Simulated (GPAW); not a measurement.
# NbRh (P4/mmm) in GPAW: convergence with k mesh

Aim: find how far k mesh must go before the results for NbRh settle, at RPBE. This setting moves, with any that are tied to it; all else stays.

Program: GPAW 26.7.0. These are calculated values, not measurements. Logs are shortened: lines on timing, memory, paths and dates and some standing lists are left out, and cuts for length are marked. The log counts tension as positive stress, the text compression.

## (1) The structure

Symmetry: P4/mmm, No. 123, tetragonal system. Conventional cell: a = 2.842 Å, b = 2.842 Å, c = 3.809 Å, α = 90.00°, β = 90.00°, γ = 90.00°. Around Rh (site symmetry 4/mmm) lie 8 Nb at 2.77 Å and 4 Rh at 2.84 Å. Nb (site symmetry 4/mmm) has 8 Rh at 2.77 Å and 4 Nb at 2.84 Å as nearest neighbours.

## (2) With k mesh 2 × 2 × 2

File run.py:

```python
from ase import Atoms
from ase.dft.bandgap import bandgap
from ase.io import write
from ase.units import GPa
from gpaw import GPAW, PW

atoms = Atoms(['Rh', 'Nb'],
              cell=[[2.842, 0.0, 0.0],
                    [0.0, 2.842, 0.0],
                    [0.0, 0.0, 3.809]],
              scaled_positions=[[0.5, 0.5, 0.5],
                                [0.0, 0.0, 0.0]],
              pbc=True)

calc = GPAW(mode=PW(600),
            xc='RPBE',
            kpts={'size': (2, 2, 2), 'gamma': True},
            occupations={'name': 'fermi-dirac', 'width': 0.05},
            nbands=27,
            convergence={'density': 1e-05, 'energy': 1e-05},
            maxiter=100,
            txt='gpaw.txt')
atoms.calc = calc
energy = atoms.get_potential_energy()
forces = atoms.get_forces()
stress = atoms.get_stress()
calc.write('gs.gpw')
write('result.traj', atoms)
print(f'Energy: {energy:.6f} eV')
print('Forces (eV/A):')
print(forces.round(4))
print('Stress (GPa):', (stress / GPa).round(3))
print('Fermi level:', round(calc.get_fermi_level(), 4), 'eV')
print(f'Gap: {bandgap(calc)[0]:.4f} eV, direct: {bandgap(calc, direct=True)[0]:.4f} eV')
```

Potentials or basis: the program's PAW data sets (release 1.2.1) made for this functional, pw.

Started as:

```
> OMP_NUM_THREADS=1 python run.py
```

gpaw.txt:

```text
__  _  _
 | _ |_)|_||  |
 |__||  | ||/\| - 26.7.0

Input parameters:
  mode=PW(ecut=600.0),
  convergence={'density': 1e-05, 'energy': 1e-05},
  kpts=MonkhorstPack(size=(2, 2, 2), gamma=True),
  maxiter=100,
  nbands=27,
  occupations=Occupations(name='fermi-dirac', width=0.05),
  xc=XC(name='RPBE')

Diagonalizing LCAO Hamiltonian
Converting LCAO to pw mode
   .------.
  /|      |
 * |      |
 | | Rh   |
 | |      |
 | .------.
 |/      /
 Nb-----*

Atoms  # Å, Bohr magnetons
|   | symbol |        x |        y |        z |    initial magnetic moments |
|---|--------|----------|----------|----------|-----------------------------|
| 0 |     Rh | 1.421000 | 1.421000 | 1.904500 | ( 0.0000,  0.0000,  0.0000) |
| 1 |     Nb | 0.000000 | 0.000000 | 0.000000 | ( 0.0000,  0.0000,  0.0000) |

Unit cell  # Å
| periodic |        x |        y |        z |  lengths |    angles |
|----------|----------|----------|----------|----------|-----------|
|      yes | 2.842000 | 0.000000 | 0.000000 | 2.842000 | 90.000000 |
|      yes | 0.000000 | 2.842000 | 0.000000 | 2.842000 | 90.000000 |
|      yes | 0.000000 | 0.000000 | 3.809000 | 3.809000 | 90.000000 |

Number of symmetries: 16
Symmetry operations  # r_c * U_cc + t_c -> r_c
|    | kind |            matrix            |
|----|------|------------------------------|
|  0 |  E   |  1, 0, 0,  0, 1, 0,  0, 0, 1 |
|  1 |  σ   |  1, 0, 0,  0, 1, 0,  0, 0,-1 |
|  2 |  σ   |  1, 0, 0,  0,-1, 0,  0, 0, 1 |
|  3 |  C2  |  1, 0, 0,  0,-1, 0,  0, 0,-1 |
|  4 |  σ   |  0, 1, 0,  1, 0, 0,  0, 0, 1 |
|  5 |  C2  |  0, 1, 0,  1, 0, 0,  0, 0,-1 |
|  6 |  C4  |  0, 1, 0, -1, 0, 0,  0, 0, 1 |
|  7 |  S4  |  0, 1, 0, -1, 0, 0,  0, 0,-1 |
|  8 |  C4  |  0,-1, 0,  1, 0, 0,  0, 0, 1 |
|  9 |  S4  |  0,-1, 0,  1, 0, 0,  0, 0,-1 |
| 10 |  σ   |  0,-1, 0, -1, 0, 0,  0, 0, 1 |
| 11 |  C2  |  0,-1, 0, -1, 0, 0,  0, 0,-1 |
| 12 |  σ   | -1, 0, 0,  0, 1, 0,  0, 0, 1 |
| 13 |  C2  | -1, 0, 0,  0, 1, 0,  0, 0,-1 |
| 14 |  C2  | -1, 0, 0,  0,-1, 0,  0, 0, 1 |
| 15 |  i   | -1, 0, 0,  0,-1, 0,  0, 0,-1 |

BZ-sampling:
  Number of BZ points: 8
  Number of IBZ points: 6

  Monkhorst-Pack size: [2, 2, 2]
  Monkhorst-Pack shift: [0.25, 0.25, 0.25]

K-points  # in reciprocal-cell coordinates
|   |                                coordinates |     weight |
|---|--------------------------------------------|------------|
| 0 | (  0.00000000,   0.00000000,   0.00000000) | 0.12500000 |
| 1 | (  0.00000000,   0.00000000,   0.50000000) | 0.12500000 |
| 2 | (  0.50000000,   0.00000000,   0.00000000) | 0.25000000 |
| 3 | (  0.50000000,   0.00000000,   0.50000000) | 0.25000000 |
| 4 | (  0.50000000,   0.50000000,   0.00000000) | 0.12500000 |
| 5 | (  0.50000000,   0.50000000,   0.50000000) | 0.12500000 |

Plane wave coefficients: 1040
Cutoff: 600.0 eV

Spin-components: 1 (collinear spins)
Bands:           27
Projectors:      12
Spin-degeneracy: 2
Datatype:        complex128

Parallelization:
  kpt:    1
  domain: 1
  band:   1

Density:
  Valence electrons: 28.0
  Components: 1
  Grid points: [18 18 24]
  Charge: 0.0  # |e|

Potential:
  Grid points: [18 18 24]

species:
  Rh:
    name:    Rhodium
    Z:       45.0
    valence: 15
    core:    30
    charge:  0.0  # [|e|]
    compensation charges:
      type: gauss
      rc: 0.38  # [Å]
      lmax: 2
    cutoffs:
      filter: 2.48  # [Å]
      core: 2.35  # [Å]
    projectors
    | kind |    occ | energy [eV] | rcut [Å] |
    |------|--------|-------------|----------|
    |   5s |  1.000 |      -4.181 |    1.270 |
    |   4p |  6.000 |     -50.375 |    1.381 |
    |   5p |  0.000 |      -0.858 |    1.381 |
    |   4d |  8.000 |      -5.883 |    1.244 |
    |    s |        |      23.030 |    1.270 |
    |    d |        |      21.328 |    1.244 |

    Using partial waves for Rh as LCAO basis

  Nb:
    name:    Niobium
    Z:       41.0
    valence: 13
    core:    28
    charge:  0.0  # [|e|]
    compensation charges:
      type: gauss
      rc: 0.40  # [Å]
      lmax: 2
    cutoffs:
      filter: 2.35  # [Å]
      core: 1.51  # [Å]
    projectors
    | kind |    occ | energy [eV] | rcut [Å] |
    |------|--------|-------------|----------|
    |   4s |  2.000 |     -58.319 |    1.323 |
    |   5s |  1.000 |      -3.888 |    1.323 |
    |   4p |  6.000 |     -34.497 |    1.323 |
    |   5p |  0.000 |      -1.100 |    1.323 |
    |   4d |  4.000 |      -2.990 |    1.244 |
    |    d |        |      24.222 |    1.244 |

    Using partial waves for Nb as LCAO basis

Reference energy: -234056.332330  # eV

eigensolver:
  PPCG
  Converge bands: occupied
  niter=2

density mixing:
  MSR1-Mixer
  Pratt-step length: 0.05
  Maximum mixing coefficient: 0.75
  Old densities: 10
  SVD Regularization: 0.005
  Good broyden scale: 1.0
  Trust region scale: 1.0
  Backstep threshold: 4.0
  History deletion threshold: 6.0
  Fourier metric: weight=20.0, sigma=0.015

occupation numbers:
  Fermi-Dirac:
    width: 0.0500  # eV

poisson solver:
  ecut: 4800.0  # eV

xc functional:
  name: RPBE with 2 nearest neighbor stencil

convergence criteria:
- Maximum integral of absolute [dens]ity change: 1e-05 electrons / valence electron
- Maximum [total energy] change in last 3 cyles: 1e-05 eV / valence electron
- Maximum integral of absolute [eigenst]ate change: 4e-08 eV^2 / valence electron
maximum number of iterations: 100

SCF iterations
|iter     | |      energy | eigst |  dens |
|---------|-|-------------|-------|-------|
|iter:   1| |  -18.410468 | +0.19 |       |
|iter:   2| |  -18.201287 | -2.31 | -1.06 |
|iter:   3| |  -17.539183 | -1.56 | -1.10 |
|iter:   4| |  -17.514267 | -2.89 | -1.73 |
|iter:   5| |  -17.534793 | -3.19 | -2.00 |
|iter:   6| |  -17.516421 | -3.68 | -2.00 |
|iter:   7| |  -17.515632 | -4.24 | -2.69 |
|iter:   8| |  -17.516466 | -5.38 | -2.93 |
|iter:   9| |  -17.516378 | -6.60 | -3.71 |
|iter:  10| |  -17.516352c| -7.28 | -4.23 |
|iter:  11| |  -17.516348c| -7.82c| -5.13c|

Converged in 11 steps
Energy contributions relative to reference atoms: (reference = -234056.332330)

Energy contributions:
  Kinetic:          -0.902453
  Coulomb:          -4.546256
  Zero:             -0.137394
  External:          0.000000
  Xc:              -11.918442
  Entropy:          -0.023606
  Spinorbit:         0.000000
  ----------------------------
  Free energy:     -17.528151
  Extrapolated:    -17.516348

dipole moment: (-10.414423, -10.414423, -13.957966)  # |e|*Ang

Fermi level: 13.249
Eigenvalues  # (at kpt = [0.000, 0.000, 0.000])
| band index |      eig [eV] | occ [0-2] |
|------------|---------------|-----------|
|          0 |       -42.386 |     2.000 |
|        ... |               |           |
|          6 |       -17.997 |     2.000 |
|          7 |         5.224 |     2.000 |
|          8 |         6.892 |     2.000 |
|          9 |         7.452 |     2.000 |
|         10 |        10.279 |     2.000 |
|         11 |        10.279 |     2.000 |
[... 8 lines left out ...]
|         20 |        24.513 |     0.000 |
|         21 |        26.394 |     0.000 |
|        ... |               |           |
|         26 |        33.818 |     0.000 |

No gap
No difference between direct/indirect transitions

Forces  # eV/Ang
|        x |       y |       z |
|----------|---------|---------|
| -0.00000 | 0.00000 | 0.00000 |  # Rh   0
|  0.00000 | 0.00000 | 0.00000 |  # Nb   1

Stress tensor  # eV/Ang^3
|        x |        y |         z |
|----------|----------|-----------|
| 0.033008 | 0.000000 |  0.000000 |
| 0.000000 | 0.033008 |  0.000000 |
| 0.000000 | 0.000000 | -0.164029 |

# Writing to gs.gpw (mode='')
```

stdout:

```text
Energy: -17.516348 eV
Forces (eV/A):
[[-0.  0.  0.]
 [ 0.  0.  0.]]
Stress (GPa): [  5.289   5.289 -26.28    0.      0.      0.   ]
Fermi level: 13.2495 eV
Gap: 0.0000 eV, direct: 0.0000 eV
```

Wall time 4.9 s (1 thread of Arm Neoverse V2, shared host); peak memory 0.14 GiB.

Results:

| Item | Value |
| --- | --- |
| Free energy | -17.5282 eV |
| Pressure | 5.2 GPa |
| Band gap on the k mesh | none (metal or under the smearing width) |

## (3) With k mesh 3 × 3 × 2

run.py: that of step 2 with these lines changed.

```diff
@@ -16,3 +16,3 @@
             xc='RPBE',
-            kpts={'size': (2, 2, 2), 'gamma': True},
+            kpts={'size': (3, 3, 2), 'gamma': True},
             occupations={'name': 'fermi-dirac', 'width': 0.05},
```

Potentials or basis: the program's PAW data sets (release 1.2.1) made for this functional, pw.

Started as:

```
> OMP_NUM_THREADS=1 python run.py
```

Wall time 5.5 s (1 thread of Arm Neoverse V2, shared host); peak memory 0.14 GiB.

Results:

```
Free energy            : -17.5886 eV
Pressure               : 8.2 GPa
Band gap on the k mesh : none (metal or under the smearing width)
```

## (4) With k mesh 4 × 4 × 3

run.py: that of step 3 with these lines changed.

```diff
@@ -16,3 +16,3 @@
             xc='RPBE',
-            kpts={'size': (3, 3, 2), 'gamma': True},
+            kpts={'size': (4, 4, 3), 'gamma': True},
             occupations={'name': 'fermi-dirac', 'width': 0.05},
```

Started as:

```
> OMP_NUM_THREADS=1 python run.py
```

Run time: 7.9 s. Hardware: 1 thread of Arm Neoverse V2, shared host; peak memory 0.15 GiB.

What came out:

- Free energy: -17.3319 eV
- Pressure: 11.7 GPa
- Band gap on the k mesh: none (metal or under the smearing width)

## (5) With k mesh 5 × 5 × 4

run.py: that of step 4 with these lines changed.

```diff
@@ -16,3 +16,3 @@
             xc='RPBE',
-            kpts={'size': (4, 4, 3), 'gamma': True},
+            kpts={'size': (5, 5, 4), 'gamma': True},
             occupations={'name': 'fermi-dirac', 'width': 0.05},
```

Started as:

```
> OMP_NUM_THREADS=1 python run.py
```

It took 11 s on 1 thread of Arm Neoverse V2, shared host; peak memory 0.15 GiB.

The run converged. Its results:

* Free energy: -17.3044 eV
* Pressure: 12.6 GPa
* Band gap on the k mesh: none (metal or under the smearing width)

## (6) With k mesh 6 × 6 × 5

run.py: that of step 5 with these lines changed.

```diff
@@ -16,3 +16,3 @@
             xc='RPBE',
-            kpts={'size': (5, 5, 4), 'gamma': True},
+            kpts={'size': (6, 6, 5), 'gamma': True},
             occupations={'name': 'fermi-dirac', 'width': 0.05},
```

Potentials or basis: the program's PAW data sets (release 1.2.1) made for this functional, pw.

Started as:

```
> OMP_NUM_THREADS=1 python run.py
```

Run time: 17 s. Hardware: 1 thread of Arm Neoverse V2, shared host; peak memory 0.16 GiB.

The run converged. Its results:

```
Free energy            : -17.2790 eV
Pressure               : 12.0 GPa
Band gap on the k mesh : none (metal or under the smearing width)
```

## (7) With k mesh 7 × 7 × 5

run.py: that of step 6 with these lines changed.

```diff
@@ -16,3 +16,3 @@
             xc='RPBE',
-            kpts={'size': (6, 6, 5), 'gamma': True},
+            kpts={'size': (7, 7, 5), 'gamma': True},
             occupations={'name': 'fermi-dirac', 'width': 0.05},
```

Started as:

```
> OMP_NUM_THREADS=1 python run.py
```

Wall time 17 s (1 thread of Arm Neoverse V2, shared host); peak memory 0.16 GiB.

It converged, with:

| Item | Value |
| --- | --- |
| Free energy | -17.2669 eV |
| Pressure | 11.9 GPa |
| Band gap on the k mesh | none (metal or under the smearing width) |

## (8) With k mesh 8 × 8 × 6

run.py: that of step 7 with these lines changed.

```diff
@@ -16,3 +16,3 @@
             xc='RPBE',
-            kpts={'size': (7, 7, 5), 'gamma': True},
+            kpts={'size': (8, 8, 6), 'gamma': True},
             occupations={'name': 'fermi-dirac', 'width': 0.05},
```

Started as:

```
> OMP_NUM_THREADS=1 python run.py
```

Wall time 31 s (1 thread of Arm Neoverse V2, shared host); peak memory 0.17 GiB.

The run converged. Its results:

| Quantity | Value |
| --- | --- |
| Free energy | -17.3082 eV |
| Pressure | 11.5 GPa |
| Band gap on the k mesh | none (metal or under the smearing width) |

## (9) With k mesh 10 × 10 × 8

run.py: that of step 8 with these lines changed.

```diff
@@ -16,3 +16,3 @@
             xc='RPBE',
-            kpts={'size': (8, 8, 6), 'gamma': True},
+            kpts={'size': (10, 10, 8), 'gamma': True},
             occupations={'name': 'fermi-dirac', 'width': 0.05},
```

Potentials or basis: the program's PAW data sets (release 1.2.1) made for this functional, pw.

Started as:

```
> OMP_NUM_THREADS=1 python run.py
```

Wall time 55 s (1 thread of Arm Neoverse V2, shared host); peak memory 0.2 GiB.

Results (log left out):

| Quantity | Value |
| --- | --- |
| Free energy | -17.3104 eV |
| Pressure | 11.6 GPa |
| Band gap on the k mesh | none (metal or under the smearing width) |

## (10) With k mesh 12 × 12 × 9

run.py: that of step 9 with these lines changed.

```diff
@@ -16,3 +16,3 @@
             xc='RPBE',
-            kpts={'size': (10, 10, 8), 'gamma': True},
+            kpts={'size': (12, 12, 9), 'gamma': True},
             occupations={'name': 'fermi-dirac', 'width': 0.05},
```

Started as:

```
> OMP_NUM_THREADS=1 python run.py
```

It took 71 s on 1 thread of Arm Neoverse V2, shared host; peak memory 0.22 GiB.

It converged, with:

| Property | Result |
| --- | --- |
| Free energy | -17.3045 eV |
| Pressure | 11.8 GPa |
| Band gap on the k mesh | none (metal or under the smearing width) |

## (11) The series at a glance

```csv
k mesh,"energy less the tightest run, at zero smearing (meV/atom)",pressure (GPa),SCF cycles,CPU time (s),peak memory (GiB)
2 × 2 × 2,-109.59,5.23,11,4.9,0.14
3 × 3 × 2,-141.92,8.17,13,5.5,0.14
4 × 4 × 3,-14.68,11.70,11,7.9,0.15
5 × 5 × 4,-0.46,12.65,11,11,0.15
6 × 6 × 5,14.31,12.00,11,17,0.16
7 × 7 × 5,19.39,11.87,11,17,0.16
8 × 8 × 6,-1.63,11.49,11,31,0.17
10 × 10 × 8,-3.06,11.56,11,55,0.2
12 × 12 × 9,0.00,11.78,11,71,0.22
```

Not settled before the last step: the energy (to 1 meV/atom), the pressure (to 0.1 GPa). Meshes of other sizes hit other points, so gaps and Fermi surfaces needn't settle smoothly. The tightest run that finished is the yardstick and may itself not be fully converged.
